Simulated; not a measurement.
**Ti2Ga: further runs on the relaxed cell**

One table from this session's results is given with a row withheld; the runs are named, their logs left out.

Program: an electronic-structure code. Level of theory: DFT PBEsol, scalar-relativistic, plane waves, PAW. These are calculated values, not measurements.

1 further run of the same task is left out (set aside as unsound or not needed).

### The structure to begin with

Symmetry: P6_3/mmc, No. 194, hexagonal system. Conventional cell: a = 4.475 Å, b = 4.475 Å, c = 5.386 Å, α = 90.00°, β = 90.00°, γ = 120.00°. Around Ti (site symmetry -6m2) lie 5 Ga at 2.58 to 2.69 Å and 6 Ti at 2.91 Å. Ti (site symmetry -3m) is surrounded by 8 Ti at 2.69 to 2.91 Å and 6 Ga at 2.91 Å. Around Ga (site symmetry -6m2) lie 11 Ti at 2.58 to 2.91 Å.

Structure file:

```
CELL_PARAMETERS angstrom
4.47482 0.00000 0.00000
-2.23741 3.87530 0.00000
0.00000 0.00000 5.38638
ATOMIC_POSITIONS crystal
Ti 0.33333 0.66667 0.75000
Ti 0.66667 0.33333 0.25000
Ti 0.00000 0.00000 0.00000
Ti 0.00000 0.00000 0.50000
Ga 0.33333 0.66667 0.25000
Ga 0.66667 0.33333 0.75000
```

This cell was relaxed beforehand with the same method: volume 15.57 Å³/atom, gap on the mesh none (metal).

Set-up of the first run:

File input.yaml:

```yaml
crystal:
  lattice:
    - [4.4748165101, 0.0, 0.0]
    - [-2.237408255, 3.875304775, 0.0]
    - [0.0, 0.0, 5.3863818835]
  atoms:
    - { symbol: Ti, position: [0.3333333333, 0.6666666667, 0.75] }
    - { symbol: Ti, position: [0.6666666667, 0.3333333333, 0.25] }
    - { symbol: Ti, position: [0.0, 0.0, 0.0] }
    - { symbol: Ti, position: [0.0, 0.0, 0.5] }
    - { symbol: Ga, position: [0.3333333333, 0.6666666667, 0.25] }
    - { symbol: Ga, position: [0.6666666667, 0.3333333333, 0.75] }
basis:
  ecutwfc: 420
kpoints:
  mp_grid: { grid: [12, 12, 8] }
  band_path:
    path:
      - [[0.0, 0.0, 0.0], [0.5, 0.0, 0.0], [0.33333333, 0.33333333, 0.0], [0.0, 0.0, 0.0], [0.0, 0.0, 0.5], [0.5, 0.0, 0.5], [0.33333333, 0.33333333, 0.5], [0.0, 0.0, 0.5]]
      - [[0.5, 0.0, 0.5], [0.5, 0.0, 0.0]]
      - [[0.33333333, 0.33333333, 0.5], [0.33333333, 0.33333333, 0.0]]
    npoints: 14
hamiltonian:
  xc: pbesol
scf:
  occupations: { method: gaussian, width: 0.1 }
  n_extra_bands: 15
output:
  forces: true
  stress: true
  eigenvalues: true
  populations: true
  dos: { projected: true, de: 0.02, nscf_kmesh: { grid: [18, 18, 12] } }
  bader: true
  write_density: true
  write_potential: true
  elf: true
  volumetric_format: npy
```

Launch:

```bash
> dft run input.yaml --threads 1 --pin off --max-ram 2560MiB --backend cpu --events-out ev --progress --plain --runs-dir out
```

Among the steps run: Bands, states and charges; The cell scaled to 0.97 of its volume; The cell scaled to 1.03 of its volume; Point at V/V0 = 0.94; Volume × 1.06.

One table of the session follows, with a row left open; its other results are not shown here.

It belongs to the step «Fit of the equation of state». 

| volume (Å³/atom) | energy above the lowest point (meV/atom) | pressure (GPa) |
| --- | --- | --- |
| 14.634 | 25.2 | 9.16 |
| 15.101 | 5.9 | 4.24 |
| 15.568 | 0.0 | 0.00 |
| 16.035 | ? | ? |
| 16.502 | 20.9 | -6.75 |

**Question.** Estimate the row for volume (Å³/atom) = 16.035.

Worked estimate for «energy above the lowest point (meV/atom)». A straight line through the neighbours (15.568, 0.0) and (16.502, 20.9) gives 0.0 + (20.9 − 0.0) × (16.035 − 15.568) / (16.502 − 15.568) = 10.5; a parabola fitted to 3 rows on both sides gives 5.0.

**Answer.** energy above the lowest point (meV/atom): 5.5; pressure (GPa): -3.63. In «energy above the lowest point (meV/atom)» the line misses by +5.0 and the parabola by -0.5.

Wall times with 6 atoms in the input, where recorded: PBEsol fixed-volume relaxation (4 runs), 96 s to 2 min each; PBEsol single point, 3.5 min; PBEsol cell relaxation, 4 min. They ran on one thread of Arm Neoverse V1. The times give a sense of scale, and aren't a controlled comparison. The hosts were shared, so the times are rough. The program was a development build.
